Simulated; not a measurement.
**Cu2S (Fm-3m): zero-pressure volume and bulk modulus with r²SCAN + rVV10**

An exercise on one series of results from a longer session: the logs are not shown, and one member is left open.

Program: an electronic-structure code. Level of theory: DFT r²SCAN + rVV10, scalar-relativistic, plane waves, PAW. These are calculated values, not measurements.

**The starting structure**

Symmetry: Fm-3m, No. 225, cubic system. Conventional cell: a = 5.553 Å, b = 5.553 Å, c = 5.553 Å, α = 90.00°, β = 90.00°, γ = 90.00°. Cu (site symmetry -43m) is surrounded by 4 S at 2.40 Å. S (site symmetry m-3m) has 8 Cu at 2.40 Å in its first shell of neighbours.

Coordinates:

```xyz
3
Lattice="0.0000 2.7765 2.7765 2.7765 0.0000 2.7765 2.7765 2.7765 0.0000" Properties=species:S:1:pos:R:3 pbc="T T T"
Cu    4.1647    4.1647    4.1647
Cu    1.3882    1.3882    1.3882
S     0.0000    0.0000    0.0000
```

An earlier run on this cell at PBE gave 1.33 GPa at 14.269 Å³/atom (8×8×8 mesh), metallic.

Set-up of the first run:

File input.yaml:

```yaml
crystal:
  lattice:
    - [0.0, 2.7764781239, 2.7764781239]
    - [2.7764781239, 0.0, 2.7764781239]
    - [2.7764781239, 2.7764781239, 0.0]
  atoms:
    - { symbol: Cu, position: [0.75, 0.75, 0.75] }
    - { symbol: Cu, position: [0.25, 0.25, 0.25] }
    - { symbol: S, position: [0.0, 0.0, 0.0] }
basis:
  ecutwfc: 500
  ecutrho_ratio: 4
kpoints:
  mp_grid: { grid: [8, 8, 8] }
hamiltonian:
  xc: r2scan
  dispersion: rvv10
scf:
  occupations: { method: gaussian, width: 0.05 }
output:
  forces: true
  stress: true
  eigenvalues: true
```

Run with:

```sh
$ dft run input.yaml --threads 4 --pin off --max-ram 8192MiB --backend cpu --events-out ev --progress --plain --runs-dir out
```

Among the steps run: At the given cell; Stepping to 14.001 Å³/atom; Stepping to 13.895 Å³/atom; Volume × 0.98 of the new zero; Volume × 1.02 of the new zero; Volume × 0.96 of the new zero; Volume × 1.04 of the new zero.

One table of the session follows, with a row left open; its other results are not shown here.

It belongs to the step «Energy and pressure against volume». 

```
volume (Å³/atom)  energy (meV/atom)  pressure (GPa)
          13.339               8.55            5.12
          13.617                  ?               ?
          13.895               0.00            0.01
          14.173               1.90           -2.13
          14.451               7.26           -4.03
```

Estimate the missing values for volume (Å³/atom) = 13.617.

Worked estimate for «energy (meV/atom)». A straight line through the neighbours (13.339, 8.55) and (13.895, 0.00) gives 8.55 + (0.00 − 8.55) × (13.617 − 13.339) / (13.895 − 13.339) = 4.27; a parabola fitted to 3 rows on both sides gives 2.22.

The run gave: energy (meV/atom): 2.06; pressure (GPa): 2.41. In «energy (meV/atom)» the line misses by +2.21 and the parabola by +0.16.

Run times: 8 of the runs behind this (inputs of 3 atoms) took 0.86 to 2.4 s of wall time each (median 2.2 s), on 4 threads of Arm Neoverse V1. Of these: PBE single point, 0.86 s. The hosts were shared with other jobs. The program was a development build.
